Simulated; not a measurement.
Strain response of ZrGeS

Theory: DFT r2SCAN, scalar-relativistic, plane waves, PAW. Run with 500 eV cutoff, 10×10×6 k-mesh, Gaussian smearing of 0.10 eV, no spin polarisation.

Reference structure (relaxed):

```yaml
crystal:
  lattice:
    - [3.63738, 0.00000, 0.00000]
    - [0.00000, 3.63738, 0.00000]
    - [0.00000, 0.00000, 8.07832]
  atoms:
    - { symbol: Zr, position: [0.00000, 0.50000, 0.27458] }
    - { symbol: Zr, position: [0.50000, 0.00000, 0.72542] }
    - { symbol: Ge, position: [0.00000, 0.00000, 0.00000] }
    - { symbol: Ge, position: [0.50000, 0.50000, 0.00000] }
    - { symbol: S, position: [0.00000, 0.50000, 0.62141] }
    - { symbol: S, position: [0.50000, 0.00000, 0.37859] }
```

Deformation: biaxial strain in the a-b plane, with the length and tilt of c and the atoms relaxed, all within the symmetry that the strain leaves. Energies are extrapolated to zero smearing.

| strain (%) | ΔE (meV/atom) | a (Å) | b (Å) | c (Å) |
| --- | --- | --- | --- | --- |
| -3.0 | 28.4 | 3.528 | 3.528 | 8.269 |
| -2.0 | 12.3 | 3.565 | 3.565 | 8.193 |
| -1.0 | 3.0 | 3.601 | 3.601 | 8.132 |
| +0.0 | 0.0 | 3.637 | 3.637 | 8.078 |
| +1.0 | 3.0 | 3.674 | 3.674 | 8.031 |
| +2.0 | 11.6 | 3.710 | 3.710 | 7.986 |
| +3.0 | 25.2 | 3.747 | 3.747 | 7.946 |

Task: What stiffness (1/V) d²E/dε² at zero strain does a cubic fit over all points give?

Result: A cubic fit gives (1/V) d²E/dε² = 536 GPa at zero strain (twice the biaxial modulus).

Task: How does the free axis c answer a small strain?

Result: Between the innermost points its strain is -0.63 times the applied one.

Wall-clock times with 6 atoms in the input, where recorded: r2SCAN single point, 57 s; r2SCAN cell relaxation (6 runs), 3.6 to 6.2 min each. They ran on one thread of Arm Neoverse V1. Launch command: `dft run input.yaml --threads 1 --pin off --max-ram 2560MiB --backend cpu --events-out ev --progress --plain --runs-dir out`. The times give a sense of scale, and aren't a controlled comparison. The hosts were shared, and the program was a development build.
